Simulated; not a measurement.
**LuPd₃: stiffness from a series of strains**

```xyz
4
Lattice="4.0290 0.0000 0.0000 0.0000 4.0290 0.0000 0.0000 0.0000 4.0290" Properties=species:S:1:pos:R:3 pbc="T T T"
Lu    0.0000    0.0000    0.0000
Pd    0.0000    2.0145    2.0145
Pd    2.0145    0.0000    2.0145
Pd    2.0145    2.0145    0.0000
```

Atoms are numbered in the order listed.

The geometry is COD entry 1523562, unchecked; take it as a test cell.

Spin polarisation is left out, and whether a magnetic state lies lower isn't shown here.

No spin–orbit coupling, which matters for the heavy atoms here.

Computed with an electronic-structure code, DFT, LDA, all-electron LAPW, scalar-relativistic.

Settings: a Γ-centred 10×10×10 k mesh, Fermi–Dirac smearing of 0.05 eV, basis error target 1 meV/atom, no spin polarisation.

The strain is applied along the Cartesian axes of the cell as listed (the other components stay zero). Fractional coordinates are held (clamped ions).

σ is the change of stress from the unstrained cell, whose pressure is -6.44 GPa (positive in compression); in σ tension is positive, so slopes are stress–strain coefficients at that pressure. In a metal the k mesh adds noise.

Only quantities that a quadratic follows smoothly over the whole series are listed; rougher ones are left out.

| εxx = εyy | σzz (GPa) | σxx (GPa) |
| --- | --- | --- |
| -0.0200 | -5.32 | -6.95 |
| -0.0100 | -2.51 | -3.27 |
| 0.0000 | 0.00 | 0.00 |
| 0.0200 | 4.20 | 5.49 |

(1) Fit the series and read off the stiffness at zero strain.

(2) One run, at εxx = εyy = 0.0100, is withheld. Predict its row.

Answers

(1) Least-squares fits y = p0 + p1 x + p2 x² to the rows give σzz (GPa): p1 = 238, p2 = -1400; σxx (GPa): p1 = 311, p2 = -1800. So 2 C12 = 238 GPa and C11 + C12 = 311 GPa.

(2) The fits give 2.24, 2.93; the run gave 2.22, 2.91.

Run times: 5 timed runs behind this (inputs of 4 atoms) took 2.7 to 3.1 min of wall time each (median 2.9 min), on one thread of Arm Neoverse V1 or Intel Xeon Platinum 8488C (Sapphire Rapids). Launch command: `dft run input.yaml --threads 1 --pin off --max-ram 4096MiB --backend cpu --events-out ev --progress --plain --runs-dir out`. The hosts were shared, and the program was a development build.
